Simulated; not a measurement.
**Equation of state of CuPt**

```yaml
crystal:
  lattice:
    - [1.36230, 0.78652, 4.24445]
    - [-1.36230, 0.78652, 4.24445]
    - [0.00000, -1.57305, 4.24445]
  atoms:
    - { symbol: Cu, position: [0.00000, 0.00000, 0.00000] }
    - { symbol: Pt, position: [0.50000, 0.50000, 0.50000] }
```

Conventional cell: a = 2.725 Å, b = 2.725 Å, c = 12.733 Å, α = 90.00°, β = 90.00°, γ = 120.00°. Around Cu (atom 1) lie 6 Pt at 2.64 Å and 6 Cu at 2.72 Å. Pt (atom 2) has 6 Cu at 2.64 Å and 6 Pt at 2.72 Å as nearest neighbours.

Structure from Materials Project entry mp-644311 (possibly hypothetical), not relaxed further.

Spin polarisation is left out, and whether a magnetic state lies lower isn't shown here.

No spin–orbit coupling, which matters for the heavy atoms here.

Method: DFT, r2SCAN, PAW with the program's default frozen-core files, scalar-relativistic.

For PAW: a Γ-centred 17×17×17 k mesh, Fermi–Dirac smearing of 0.08 eV, cutoff 500 eV, no spin polarisation; the PAW files were made with PBE, and the program remakes their frozen cores for this functional. Plane-wave (PAW) pressures include the program's estimate of the Pulay term.

The cell above is scaled evenly, with fractional coordinates and shape held.

(1) Estimate the equilibrium volume and bulk modulus that frozen-core PAW gives for this fixed shape.

Results:

(1) V0 = 13.61 Å³/atom, B0 = 217 GPa, B0′ = 5.3, from a third-order Birch–Murnaghan fit to these pressures:
| V/V(cell) | V (Å³/atom) | P, PAW (GPa) | free energy over the lowest listed, PAW (meV/atom) |
| --- | --- | --- | --- |
| 0.9600 | 13.098 | 9.19 | 14.0 |
| 0.9800 | 13.371 | 4.00 | 2.8 |
| 1.0000 | 13.644 | -0.57 | 0.0 |
| 1.0200 | 13.916 | -4.60 | 4.5 |
| 1.0400 | 14.189 | -8.14 | 15.4 |

Cost: 5 timed runs behind this (inputs of 2 atoms) took 24 to 47 s of wall time each (median 25 s), on one thread of Intel Xeon Platinum 8488C (Sapphire Rapids). Launch command: `dft run input.yaml --threads 1 --pin off --max-ram 2048MiB --backend cpu --events-out ev --progress --plain --runs-dir out`. The hosts were shared with other jobs. The program was a development build.
